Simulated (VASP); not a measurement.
# Ti3AlC (Pm-3m) in VASP: further runs

One crystal, Ti3AlC, is run at these levels: revTPSS+D4, LDA; tasks: density of states.

Everything below comes from runs of VASP 6.6.1. Logs are shortened: lines on timing, memory, paths and dates and some standing lists are left out, and cuts for length are marked.

**1. The crystal as given**

The structure is cubic, space group Pm-3m (No. 221). The conventional cell has a = 4.170 Å, b = 4.170 Å, c = 4.170 Å, α = 90.00°, β = 90.00°, γ = 90.00°. Ti (site symmetry 4/mmm) is surrounded by 2 C at 2.08 Å. Around Al (site symmetry m-3m) lie 12 Ti at 2.95 Å. C (site symmetry m-3m) has 6 Ti at 2.08 Å as nearest neighbours.

The cell comes from a database or a generator and needn't be the stable form of this composition.

**2. Density of states, revTPSS+D4**

File run.py:

```python
from ase.calculators.vasp import Vasp
from ase.dft.dos import DOS
from ase.io import read

atoms = read('Ti3AlC.cif', primitive_cell=True, subtrans_included=False)
calc = Vasp(
    directory='calc',
    xc='revtpss',
    pp='PBE',
    setups='materialsproject',
    prec='Accurate',
    encut=520,
    ediff=1e-06,
    ismear=-1,
    sigma=0.05,
    lreal=False,
    lasph=True,
    nelm=80,
    algo='Normal',
    isif=2,
    lwave=False,
    lcharg=False,
    lmaxmix=4,
    lmixtau=True,
    ivdw=13,
    vdw_s6=1.0,
    vdw_s8=1.53089454,
    vdw_a1=0.44880597,
    vdw_a2=4.64042317,
    lorbit=10,
    kpts=[6, 6, 6],
    gamma=True,
    nbands=42,
)
atoms.calc = calc

print('energy (eV):', atoms.get_potential_energy())
print('free energy (eV):', atoms.get_potential_energy(force_consistent=True))
print('forces (eV/A):')
print(atoms.get_forces())
print('stress (eV/A^3, Voigt):', atoms.get_stress())
print('Fermi level (eV):', calc.get_fermi_level())
dos = DOS(calc, width=0.2, window=(-10, 10), npts=201)
print('E - E_F (eV), DOS (1/eV)')
for e, g in zip(dos.get_energies(), dos.get_dos()):
    print(f'{e:8.3f} {g:10.4f}')
```

File Ti3AlC.cif:

```cif
data_Ti3AlC
_cell_length_a 4.16993733
_cell_length_b 4.16993733
_cell_length_c 4.16993733
_cell_angle_alpha 90.00000000
_cell_angle_beta 90.00000000
_cell_angle_gamma 90.00000000
_space_group_name_H-M_alt 'Pm-3m'
_space_group_name_Hall '-P 4 2 3'
_space_group_IT_number 221
loop_
_space_group_symop_operation_xyz
'x,y,z'
'-x,-y,-z'
'-y,x,z'
'y,-x,-z'
'-x,-y,z'
'x,y,-z'
'y,-x,z'
'-y,x,-z'
'x,-y,-z'
'-x,y,z'
'-y,-x,-z'
'y,x,z'
'-x,y,-z'
'x,-y,z'
'y,x,-z'
'-y,-x,z'
'z,x,y'
'-z,-x,-y'
'z,-y,x'
'-z,y,-x'
'z,-x,-y'
'-z,x,y'
'z,y,-x'
'-z,-y,x'
'-z,x,-y'
'z,-x,y'
'-z,-y,-x'
'z,y,x'
'-z,-x,y'
'z,x,-y'
'-z,y,x'
'z,-y,-x'
'y,z,x'
'-y,-z,-x'
'x,z,-y'
'-x,-z,y'
'-y,z,-x'
'y,-z,x'
'-x,z,y'
'x,-z,-y'
'-y,-z,x'
'y,z,-x'
'-x,-z,-y'
'x,z,y'
'y,-z,-x'
'-y,z,x'
'x,-z,y'
'-x,z,-y'
loop_
_atom_site_label
_atom_site_type_symbol
_atom_site_symmetry_multiplicity
_atom_site_Wyckoff_symbol
_atom_site_fract_x
_atom_site_fract_y
_atom_site_fract_z
_atom_site_occupancy
Ti1 Ti 3 c 0.0000000000 0.5000000000 0.5000000000 1
Al1 Al 1 a 0.0000000000 0.0000000000 0.0000000000 1
C1 C 1 b 0.5000000000 0.5000000000 0.5000000000 1
```

Potentials or basis: VASP PAW PBE potentials, release 64 (Ti_pv, Al, C).

Launch:

```bash
$ python run.py
```

What it wrote:

```text
energy (eV): -42.387210089999996
free energy (eV): -42.39864714
forces (eV/A):
[[0. 0. 0.]
 [0. 0. 0.]
 [0. 0. 0.]
 [0. 0. 0.]
 [0. 0. 0.]]
stress (eV/A^3, Voigt): [0.03049301 0.03049301 0.03049301 0.         0.         0.        ]
Fermi level (eV): 6.76026155
E - E_F (eV), DOS (1/eV)
 -10.000     0.3617
  -9.900     0.2678
  -9.800     0.1980
  -9.700     0.1286
  -9.600     0.0703
  -9.500     0.0369
[... 193 lines left out ...]
   9.900     1.9042
  10.000     1.6577
```

Run time: 3.7 min. Hardware: 1 thread of AMD EPYC 7R13 (Zen 3), shared host; peak memory 0.18 GiB.

Results:

- Free energy: -42.3986 eV
- Pressure: -4.9 GPa
- Band gap on the k mesh: none (metal or under the smearing width)
- Valence electrons inside the program's atomic spheres: Ti 8.68; Al 0.82; C 2.48
- Dispersion energy per atom: -0.268 eV

States per cell in windows of 1 eV (zero at the Fermi level; states under -8 eV left out):
| from (eV) | total | Ti1_d | Ti2_d | Ti3_d | C5_p | Al4_p | Al4_s |
| --- | --- | --- | --- | --- | --- | --- | --- |
| -8.0 | 0.00 | 0.00 | 0.00 | 0.00 | 0.00 | 0.00 | 0.00 |
| -7.0 | 0.82 | 0.02 | 0.02 | 0.02 | 0.02 | 0.00 | 0.13 |
| -6.0 | 1.44 | 0.06 | 0.06 | 0.06 | 0.11 | 0.01 | 0.18 |
| -5.0 | 1.79 | 0.15 | 0.15 | 0.15 | 0.32 | 0.02 | 0.06 |
| -4.0 | 2.83 | 0.25 | 0.25 | 0.25 | 0.55 | 0.03 | 0.04 |
| -3.0 | 2.91 | 0.30 | 0.30 | 0.30 | 0.41 | 0.09 | 0.01 |
| -2.0 | 4.62 | 0.65 | 0.65 | 0.65 | 0.11 | 0.24 | 0.00 |
| -1.0 | 2.21 | 0.52 | 0.52 | 0.52 | 0.02 | 0.00 | 0.00 |
| 0.0 | 5.62 | 1.37 | 1.37 | 1.37 | 0.10 | 0.02 | 0.00 |
| 1.0 | 5.30 | 1.42 | 1.42 | 1.42 | 0.06 | 0.03 | 0.01 |
| 2.0 | 3.40 | 0.98 | 0.98 | 0.98 | 0.02 | 0.01 | 0.01 |
| 3.0 | 5.63 | 1.45 | 1.45 | 1.45 | 0.20 | 0.09 | 0.10 |
| 4.0 | 3.15 | 0.58 | 0.58 | 0.58 | 0.24 | 0.11 | 0.10 |
| 5.0 | 2.33 | 0.35 | 0.35 | 0.35 | 0.13 | 0.11 | 0.06 |
| 6.0 | 2.63 | 0.40 | 0.40 | 0.40 | 0.12 | 0.10 | 0.04 |
| 7.0 | 2.45 | 0.25 | 0.25 | 0.25 | 0.11 | 0.09 | 0.02 |

Caveat: the PAW data sets were made with another functional, which shifts forces and pressure a little; pairwise dispersion overbinds metals, which lowers pressure and volume.

**3. Density of states, LDA**

File POSCAR:

```
Ti3AlC
1.0
    4.1699373300      0.0000000000      0.0000000000
    0.0000000000      4.1699373300      0.0000000000
    0.0000000000      0.0000000000      4.1699373300
Ti Al C
3 1 1
Direct
    0.0000000000      0.5000000000      0.5000000000
    0.5000000000      0.0000000000      0.5000000000
    0.5000000000      0.5000000000      0.0000000000
    0.0000000000      0.0000000000      0.0000000000
    0.5000000000      0.5000000000      0.5000000000
```

File INCAR.step1:

```
SYSTEM = Ti3AlC
PREC     = Accurate       ! precision mode
ENCUT    = 600            ! plane-wave cutoff, eV
EDIFF    = 1E-6           ! SCF threshold, eV
ISMEAR   = -1             ! smearing method
SIGMA    = 0.1            ! smearing width, eV
LREAL    = .False.        ! projectors in reciprocal space
LASPH    = .True.         ! aspherical terms in the spheres
NELM     = 100            ! most SCF steps
ALGO     = Normal         ! electronic algorithm
ISIF     = 2              ! what is computed and relaxed
LWAVE    = .False.        ! write WAVECAR
LCHARG   = .True.         ! write CHGCAR
LMAXMIX  = 4              ! l up to which the mixer works
GGA      = CA             ! functional
```

File KPOINTS.step1:

```
regular mesh
0
Gamma
  7 7 7
  0 0 0
```

File INCAR.step2:

```
SYSTEM = Ti3AlC
PREC     = Accurate       ! precision mode
ENCUT    = 600            ! plane-wave cutoff, eV
EDIFF    = 1E-6           ! SCF threshold, eV
ISMEAR   = -5             ! smearing method
SIGMA    = 0.1            ! smearing width, eV
LREAL    = .False.        ! projectors in reciprocal space
LASPH    = .True.         ! aspherical terms in the spheres
NELM     = 100            ! most SCF steps
ALGO     = Normal         ! electronic algorithm
ISIF     = 2              ! what is computed and relaxed
LWAVE    = .False.        ! write WAVECAR
LCHARG   = .False.        ! write CHGCAR
LMAXMIX  = 4              ! l up to which the mixer works
GGA      = CA             ! functional
LORBIT   = 11             ! projections on sites
NEDOS    = 1001           ! points of the DOS
ICHARG   = 11             ! starting density
```

File KPOINTS.step2:

```
regular mesh
0
Gamma
  11 11 11
  0 0 0
```

Potentials or basis: VASP PAW LDA potentials, release 64 (Ti_sv_GW, Al_GW, C_GW).

Launch:

```bash
$ cat potpaw_LDA.64/Ti_sv_GW/POTCAR potpaw_LDA.64/Al_GW/POTCAR potpaw_LDA.64/C_GW/POTCAR > POTCAR
$ cp INCAR.step1 INCAR
$ cp KPOINTS.step1 KPOINTS
$ mpirun -np 1 vasp_std > vasp.out
$ cp INCAR.step2 INCAR
$ cp KPOINTS.step2 KPOINTS
$ mpirun -np 1 vasp_std > vasp.out
```

Run time: 8 min. Hardware: 1 thread of AMD EPYC 7R13 (Zen 3), shared host; peak memory 0.26 GiB.

It converged, with:

* Valence electrons inside the program's atomic spheres: Ti 9.90; Al 1.03; C 2.40

Levels at points of the mesh, in eV from the Fermi level:
```tsv
k point	band 19	band 20	band 21	band 22	band 23	band 24	band 25
(0.00, 0.00, 0.00)	-1.76	-1.50	-1.50	-1.50	1.38	1.38	1.48
```

States per cell in windows of 1 eV (zero at the Fermi level; states under -8 eV left out):
```csv
from (eV),total,Ti3_d,Ti1_d,Ti2_d,C5_p,Al4_p,Al4_s
-8.0,0.00,0.00,0.00,0.00,0.00,0.00,0.00
-7.0,0.83,0.01,0.01,0.01,0.01,0.00,0.16
-6.0,1.43,0.04,0.04,0.04,0.11,0.01,0.21
-5.0,2.12,0.13,0.13,0.13,0.37,0.02,0.08
-4.0,2.48,0.17,0.17,0.17,0.47,0.04,0.03
-3.0,3.31,0.27,0.27,0.27,0.44,0.13,0.01
-2.0,4.76,0.56,0.56,0.56,0.10,0.32,0.00
-1.0,2.57,0.51,0.51,0.51,0.03,0.00,0.00
0.0,5.54,1.19,1.19,1.19,0.10,0.03,0.01
1.0,1.81,0.41,0.41,0.41,0.03,0.02,0.00
2.0,0.00,0.00,0.00,0.00,0.00,0.00,0.00
3.0,0.00,0.00,0.00,0.00,0.00,0.00,0.00
```

Caveat: tetrahedron occupations give inexact forces and stress in metals.
